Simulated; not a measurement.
# TePtSe (P3m1): reference runs

Reference runs on TePtSe: the cell as given and a disturbed copy.

Everything below comes from runs of the program. Logs are shortened: lines on timing, memory, paths and dates and some standing lists are left out, and cuts for length are marked.

### Step 1. The structure

Symmetry: P3m1, No. 156, trigonal system. The conventional cell has a = 3.908 Å, b = 3.908 Å, c = 5.342 Å, α = 90.00°, β = 90.00°, γ = 120.00°. Pt (site symmetry 3m) has 3 Se at 2.59 Å and 3 Te at 2.65 Å as nearest neighbours. Te (site symmetry 3m) has 3 Pt at 2.65 Å as nearest neighbours. Around Se (site symmetry 3m) lie 3 Pt at 2.59 Å.

The cell comes from a database or a generator and needn't be the stable form of this composition.

### Step 2. Single point, PBEsol

Contents of input.yaml:

```yaml
crystal:
  lattice:
    - [3.9076674072, 0.0, 0.0]
    - [-1.9538337036, 3.3841392442, 0.0]
    - [0.0, 0.0, 5.34241448]
  atoms:
    - { symbol: Pt, position: [0.3333333333, 0.6666666667, 0.99248566] }
    - { symbol: Te, position: [0.0, 0.0, 0.25261467] }
    - { symbol: Se, position: [0.6666666667, 0.3333333333, 0.75489867] }
kpoints:
  mp_grid: { grid: [8, 8, 5] }
scf:
  occupations: { method: fermi_dirac, width: 0.05 }
hamiltonian:
  xc: pbesol
  pseudopotentials: { kind: all_electron, lapw: { basis_error: 0.001 } }
output:
  forces: true
  stress: true
  eigenvalues: true
  populations: true
```

Potentials or basis: all-electron LAPW, scalar-relativistic.

On the command line:

```sh
$ dft run input.yaml --threads 2 --pin off --max-ram 8192MiB --backend cpu --events-out ev --progress --plain --runs-dir out
```

What it wrote:

```text
Warning: RAYON_NUM_THREADS=2 ignored (pool sized by the plan → 2); use --threads N
Pt: projections on atomic orbitals take those of the free atom 1s2 2s2 2p6 3s2 3p6 3d10 4s2 4p6 4d10 4f14 5s2 5p6 5d9 6s1, of charge +0.00 (hamiltonian.pseudopotentials.projection_atoms)
Te: projections on atomic orbitals take those of the free atom 1s2 2s2 2p6 3s2 3p6 3d10 4s2 4p6 4d10 5s2 5p4, of charge +0.00 (hamiltonian.pseudopotentials.projection_atoms)
Se: projections on atomic orbitals take those of the free atom 1s2 2s2 2p6 3s2 3p6 3d10 4s2 4p4, of charge +0.00 (hamiltonian.pseudopotentials.projection_atoms)
LAPW: plane waves up to 8.792 Å⁻¹, error target 1.0e-3 eV per atom; small_component_spin mean_spin; Se in spheres of 1.252 Å, 24 of its electrons in bands, Dirac shells []; Te in spheres of 1.313 Å, 24 of its electrons in bands, Dirac shells []; Pt in spheres of 1.337 Å, 42 of its electrons in bands, Dirac shells [] (how accurate: hamiltonian.pseudopotentials.lapw.basis_error, Limitations)
Engine: dft, aarch64-unknown-linux-gnu
Pseudopotentials: kind: all_electron
Pseudopotential: Pt, LAPW, valence charge 42, lapw/all_electron/scalar/gaussian/Pt, Koelling and Harmon's equation, gaussian nucleus
Pseudopotential: Te, LAPW, valence charge 24, lapw/all_electron/scalar/gaussian/Te, Koelling and Harmon's equation, gaussian nucleus
Pseudopotential: Se, LAPW, valence charge 24, lapw/all_electron/scalar/gaussian/Se, Koelling and Harmon's equation, gaussian nucleus
Functional definition: PBEsol
  exchange = pbesol_x
  correlation = pbesol_c
Crystal: 3 atoms, lattice volume = 70.649 Å³
Basis set: ecut = 294.5293832512708 eV, 807 PW (Γ), exchange–correlation at level 2
Bands: 54, of which v1, the nominal top of the filled ones, is band 45 counted from 1 (44 counted from 0)
Symmetry: 6 space group operations
Space group: P3m1 (ITA 156), of the structure as read, at distance tolerance 4.1e-5 Å
k-points: 40 of 320 (time reversal used)
Non-local potential: Pt, projectors of the file, none
Non-local potential: Te, projectors of the file, none
Non-local potential: Se, projectors of the file, none
Initial density: superposition of atomic densities (chi_scale 0.1, normalization cell, long waves kept (reshape's long-wave potential 0.06 eV rms))
Initial wavefunctions: plane waves of lowest kinetic energy (no species holds an atomic orbital)
Functional: x = pbesol(κ = 0.804, μ = 0.12345679012345678), c = pbesol(β = 0.046)
iter 1 solved again at ethr=1.08e-3 eV; its pass at ethr=1.00e-1 eV (dr2=9.76e-1 eV) is discarded
SCF iter   1: F=—  HF=-751706.681708 eV  |F-HF|=—  |Δ(HF+E_count)|=         —  Δρ=3.27e-2  dr2=9.77e-1  ethr=1.08e-3  ⟨swp⟩=2.0  Hψ=13568  notcnv=0
preconditioner: auto → Kerker (q_TF=auto, 2.841 Å⁻¹)  [metal: Δε(μ)=0.094 eV  Ē_g=11.460 eV  σ=0.050 eV  W_gap=0.43  n_scr=22 (ndim 8)  ℏωp=20.7 eV  f_vac=0.135  D(μ)=0.40/eV (n_scr^D=0)]
SCF iter   2: F=—  HF=-751706.470689 eV  |F-HF|=—  |Δ(HF+E_count)|=   2.11e-1  Δρ=2.29e-2  dr2=9.96e-1  ethr=1.08e-3  ⟨swp⟩=2.9  Hψ=6647  notcnv=0
preconditioner: auto → LDOS  [insulator: Δε(μ)=0.146 eV  Ē_g=11.889 eV  σ=0.050 eV  W_gap=0.60  n_scr=22 (ndim 8)  ℏωp=20.7 eV  f_vac=0.140  D(μ)=0.81/eV (n_scr^D=2)  ε∞_Penn≈4.0  β→1.0]
iter 3 solved again at ethr=1.61e-5 eV; its pass at ethr=1.08e-3 eV (dr2=1.45e-2 eV) is discarded
SCF iter   3: F=—  HF=-751706.060943 eV  |F-HF|=—  |Δ(HF+E_count)|=   4.10e-1  Δρ=5.07e-3  dr2=1.44e-2  ethr=1.61e-5  ⟨swp⟩=2.0  Hψ=10755  notcnv=0
SCF iter   4: F=—  HF=-751706.059835 eV  |F-HF|=—  |Δ(HF+E_count)|=         —  Δρ=9.93e-4  dr2=1.22e-3  ethr=1.60e-5  ⟨swp⟩=2.0  Hψ=6198  notcnv=0
the basis was enlarged: its passes take 699.0 KiB over the memory plan, 2 of 2 planned eigensolver slots
SCF iter   5: F=—  HF=-751706.057872 eV  |F-HF|=—  |Δ(HF+E_count)|=   1.96e-3  Δρ=3.98e-4  dr2=1.31e-4  ethr=1.36e-6  ⟨swp⟩=2.0  Hψ=6197  notcnv=0
SCF iter   6: F=—  HF=-751706.057871 eV  |F-HF|=—  |Δ(HF+E_count)|=   1.68e-6  Δρ=1.02e-4  dr2=8.45e-6  ethr=1.45e-7  ⟨swp⟩=2.0  Hψ=6197  notcnv=0
SCF iter   7: F=—  HF=-751706.057874 eV  |F-HF|=—  |Δ(HF+E_count)|=   2.84e-6  Δρ=3.34e-5  dr2=1.04e-6  ethr=9.39e-9  ⟨swp⟩=2.9  Hψ=6281  notcnv=0
SCF iter   8: F=-751706.057874 eV  HF=-751706.057874 eV  |F-HF|=1.47e-8  |Δ(HF+E_count)|=   1.19e-7  Δρ=9.60e-6  dr2=7.68e-8  ethr=1.16e-9  ⟨swp⟩=2.9  Hψ=6270  notcnv=0
SCF 1 converged in 8 iterations: F = -751706.057874 eV  dr2 = 7.68e-8
SCF converged after 8 iterations
Free energy (F): -751706.057874 eV
Harris-Foulkes:  -751706.057874 eV  (|F-HF|=1.47e-8)
Internal energy: -751706.050718 eV  (E = F + TS)
E sigma→0 (E₀):  -751706.054296 eV
Entropy (-TS):   -0.007155 eV (-2.385 meV/atom)
Fermi energy:    14.774047 eV
--- Per-component energies (eV) ---
  E_band       = -6438.828617
  E_kinetic    = 831473.554035
  E_xc         = -16615.015130
  E_electrostatic = -1566564.589624  (all electrons and nuclei)
  E_smearing   = -0.007155  (= −TS)
  E_closure    = 0.000000  (closes the sum)
  E_atoms      = -751690.581646  (free atoms, spherical and without spin; not in F)
  Σ components = -751706.057874   (vs F -751706.057874, Δ=0.00e0)
  Basis errors (estimates in eV, not in F): energy 3.8e-4 per atom: plane waves 3.4e-4 (1.9e-4 summed), levels above the bands 8.6e-80, relativity 3.4e-8, radial functions 3.7e-5, core shells 3.2e-7; eigenvalues (radial functions only) 1.3e-6; not estimated: angular momenta, meshes, grids; target (lapw.basis_error) 1.0e-3; muffin-tin radii Se 1.252 Å, Te 1.313 Å, Pt 1.337 Å
--- Forces (eV/Å), atoms counted from 1 ---
  atom   1  Pt    -0.00000000    -0.00000000    -0.10130698
  atom   2  Te     0.00000000    -0.00000000    -0.00643459
  atom   3  Se     0.00000000     0.00000000     0.10784108
  max |Σ_I F_I| component: 9.95e-5 eV/Å
--- Stress (GPa, compression-positive) ---
       -2.090684       0.000000      -0.000000
        0.000000      -2.090684      -0.000000
       -0.000000      -0.000000      -3.032440
  P = ⅓ Tr σ = -2.4046 GPa (-24.046 kbar)
--- Band table (eV; the first three rows and the last of 40) ---
  k-point 0: bands = ["-289.0973", "-289.0973", "-289.0039", "-289.0039", "-288.9983", "-193.4686", "-145.1705", "-133.1347", "-133.1305", "-133.1305", "-95.2788", "-95.2788", "-95.2651", "-84.4466", "-53.0338", "-53.0257", "-53.0257", "-52.9848", "-52.9686", "-52.9686", "-52.9057", "-38.6498", "-38.6498", "-38.5829", "-33.5584", "-33.5584", "-33.5580", "-33.5546", "-33.5546", "-22.7261", "-22.7261", "-22.7099", "-22.7099", "-22.7038", "0.1476", "3.0640", "8.1372", "8.9671", "8.9671", "11.0533", "11.0533", "12.2162", "14.0436", "14.0436", "15.4904", "16.2290", "16.2290", "17.7543", "19.1052", "21.3375", "21.3375", "24.4481", "25.3531", "25.3531"]
  k-point 1: bands = ["-289.0973", "-289.0973", "-289.0039", "-289.0039", "-288.9983", "-193.4686", "-145.1705", "-133.1347", "-133.1305", "-133.1305", "-95.2788", "-95.2788", "-95.2651", "-84.4466", "-53.0338", "-53.0257", "-53.0257", "-52.9848", "-52.9686", "-52.9686", "-52.9057", "-38.6498", "-38.6498", "-38.5829", "-33.5584", "-33.5584", "-33.5580", "-33.5546", "-33.5546", "-22.7261", "-22.7261", "-22.7099", "-22.7099", "-22.7038", "0.2666", "2.7398", "8.6492", "8.9846", "8.9846", "11.0453", "11.0453", "12.2124", "13.8862", "13.8862", "14.6072", "16.4955", "16.4955", "18.2178", "19.6994", "21.1710", "21.1710", "24.0359", "24.4351", "24.4351"]
  k-point 2: bands = ["-289.0973", "-289.0973", "-289.0039", "-289.0039", "-288.9983", "-193.4686", "-145.1705", "-133.1347", "-133.1305", "-133.1305", "-95.2788", "-95.2788", "-95.2651", "-84.4466", "-53.0338", "-53.0257", "-53.0257", "-52.9848", "-52.9686", "-52.9686", "-52.9057", "-38.6498", "-38.6498", "-38.5830", "-33.5584", "-33.5584", "-33.5580", "-33.5546", "-33.5546", "-22.7262", "-22.7262", "-22.7099", "-22.7099", "-22.7038", "0.5217", "2.2041", "9.0133", "9.0133", "9.6233", "11.0334", "11.0334", "12.1480", "13.3883", "13.6690", "13.6690", "16.9298", "16.9298", "18.9656", "20.5426", "20.8349", "20.8349", "22.8730", "23.1621", "23.7126"]
  k-point 39: bands = ["-289.0973", "-289.0973", "-289.0039", "-289.0039", "-288.9983", "-193.4686", "-145.1705", "-133.1347", "-133.1305", "-133.1305", "-95.2788", "-95.2788", "-95.2651", "-84.4465", "-53.0338", "-53.0257", "-53.0257", "-52.9848", "-52.9686", "-52.9686", "-52.9057", "-38.6539", "-38.6526", "-38.5826", "-33.5587", "-33.5583", "-33.5579", "-33.5546", "-33.5545", "-22.7245", "-22.7228", "-22.7106", "-22.7096", "-22.7007", "1.4665", "3.0606", "8.3354", "8.9291", "9.3752", "10.3348", "10.6538", "11.1905", "11.4659", "12.2918", "12.5580", "16.0344", "16.8012", "19.7478", "21.2876", "21.6972", "22.3690", "23.3976", "24.2728", "24.8343"]
--- Löwdin populations: 3 sites ---
  site symbol       q [e]
     0     Pt     77.6301
     1     Te     51.8704
     2     Se     34.2748
  spilling = 0.001371 (of n_electrons = 164.000000)
```

Run time: 40 s. Hardware: 2 threads of Arm Neoverse V1, shared host; peak memory 0.56 GiB.

What came out:

```
Free energy            : -751706.0579 eV
Pressure               : -2.4 GPa
Largest force          : 0.108 eV/Å
Band gap on the k mesh : none (metal or under the smearing width)
Loewdin charges        : Pt +0.37; Te +0.13; Se -0.27 e
```

Forces on the atoms (eV/Å):
```
Pt   0.000  0.000 -0.101
Te   0.000  0.000 -0.006
Se   0.000  0.000  0.108
```

Levels at points of the mesh, in eV from the Fermi level:
| k point | band 43 | band 44 | band 45 | band 46 | band 47 | band 48 |
| --- | --- | --- | --- | --- | --- | --- |
| (0.00, 0.00, 0.00) | -0.73 | -0.73 | 0.72 | 1.45 | 1.45 | 2.98 |
| (0.00, -0.50, 0.00) | -3.19 | -3.14 | -2.83 | 0.43 | 2.25 | 4.07 |

Caveat: the atomic charges don't sum to the cell's charge. The run has no spin-orbit coupling, so splittings on Pt, Te are missing.

### Step 3. Single point, PBEsol (atoms moved at random, drawn with an rms of 0.05 Å)

input.yaml: that of step 2 with these lines changed.

```diff
@@ -6,5 +6,5 @@
   atoms:
-    - { symbol: Pt, position: [0.3333333333, 0.6666666667, 0.99248566] }
-    - { symbol: Te, position: [0.0, 0.0, 0.25261467] }
-    - { symbol: Se, position: [0.6666666667, 0.3333333333, 0.75489867] }
+    - { symbol: Pt, position: [0.321492, 0.662882, 0.994804] }
+    - { symbol: Te, position: [0.005954, 0.013396, 0.253773] }
+    - { symbol: Se, position: [0.669216, 0.329182, 0.750928] }
 kpoints:
```

Potentials or basis: all-electron LAPW, scalar-relativistic.

On the command line:

```sh
$ dft run input.yaml --threads 2 --pin off --max-ram 8192MiB --backend cpu --events-out ev --progress --plain --runs-dir out
```

What it wrote:

```text
Warning: RAYON_NUM_THREADS=2 ignored (pool sized by the plan → 2); use --threads N
Pt: projections on atomic orbitals take those of the free atom 1s2 2s2 2p6 3s2 3p6 3d10 4s2 4p6 4d10 4f14 5s2 5p6 5d9 6s1, of charge +0.00 (hamiltonian.pseudopotentials.projection_atoms)
Te: projections on atomic orbitals take those of the free atom 1s2 2s2 2p6 3s2 3p6 3d10 4s2 4p6 4d10 5s2 5p4, of charge +0.00 (hamiltonian.pseudopotentials.projection_atoms)
Se: projections on atomic orbitals take those of the free atom 1s2 2s2 2p6 3s2 3p6 3d10 4s2 4p4, of charge +0.00 (hamiltonian.pseudopotentials.projection_atoms)
[... 66 lines left out ...]
  k-point 161: bands = ["-289.0925", "-289.0819", "-288.9957", "-288.9945", "-288.9877", "-193.4544", "-145.1923", "-133.1249", "-133.1193", "-133.1087", "-95.3052", "-95.2971", "-95.2858", "-84.4361", "-53.0254", "-53.0161", "-53.0144", "-52.9721", "-52.9619", "-52.9579", "-52.8965", "-38.6566", "-38.6220", "-38.5781", "-33.5500", "-33.5484", "-33.5406", "-33.5369", "-33.5346", "-22.7513", "-22.7419", "-22.7344", "-22.7288", "-22.7224", "1.4259", "2.9495", "7.7232", "9.2749", "9.3759", "10.3176", "11.4377", "11.4767", "11.6640", "12.2908", "13.5213", "15.7501", "16.2012", "18.2103", "19.2524", "21.5920", "23.5641", "23.8399", "25.6112", "26.8281"]
--- Löwdin populations: 3 sites ---
  site symbol       q [e]
     0     Pt     77.6339
     1     Te     51.8601
     2     Se     34.2824
  spilling = 0.001364 (of n_electrons = 164.000000)
```

Run time: 2.8 min. Hardware: 2 threads of Arm Neoverse V1, shared host; peak memory 1.3 GiB.

What came out:

```yaml
Free_energy: -751706.0262 eV
Pressure: -2.7 GPa
Largest_force: 0.744 eV/Å
Band_gap_on_the_k_mesh: none (metal or under the smearing width)
Loewdin_charges: Pt +0.37; Te +0.14; Se -0.28 e
```

Forces in eV/Å, atoms in the order of the input:
```
Pt   0.496  0.430 -0.350
Te  -0.227 -0.427  0.031
Se  -0.269 -0.002  0.319
```

Levels at points of the mesh, in eV from the Fermi level:
```
             k point  band 43  band 44  band 45  band 46  band 47  band 48
  (0.00, 0.00, 0.00)    -0.78    -0.61     0.74     1.37     1.52     3.02
 (0.00, -0.50, 0.00)    -3.20    -3.10    -2.77     0.50     2.19     4.08
 (-0.50, 0.00, 0.00)    -3.13    -3.13    -2.82     0.40     2.25     4.14
(-0.50, -0.50, 0.00)    -3.17    -3.08    -2.79     0.33     2.28     4.13
```

Caveat: the atomic charges don't sum to the cell's charge. The run has no spin-orbit coupling, so splittings on Pt, Te are missing.
